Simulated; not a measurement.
## HfN: the effect of functional

The system is HfN.

```
Hf N
1.0
     0.00000    2.27094    2.27094
     2.27094    0.00000    2.27094
     2.27094    2.27094    0.00000
Hf N
1 1
Direct
  0.00000 0.00000 0.00000
  0.50000 0.50000 0.50000
```

The cell isn't the ideal one: volume scaled by 1.02.

Alike in all runs:

- Program: an electronic-structure code
- Task: single point
- Potentials or basis: all-electron LAPW, scalar-relativistic
- Cutoff: 338 eV (chosen from the basis error)
- Basis error allowed: 0.001 eV/atom
- k mesh: 10 × 10 × 10
- Occupations: fermi-dirac, width 0.05 eV
- Spin: no spin polarisation

Q: One run gave: pressure -7.1 GPa. Which functional did it use?
A. r2SCAN
B. LDA
C. PBEsol

A: C.

| functional | pressure (GPa) |
| --- | --- |
| LDA | -13.2 |
| PBEsol | -7.1 |
| r2SCAN | -3.0 |

Run times: 3 timed runs behind this (inputs of 2 atoms) needed 9.7 to 14 s of wall time each, on one thread of AMD EPYC 7R13 (Zen 3). The hosts were shared, and the program was a development build.
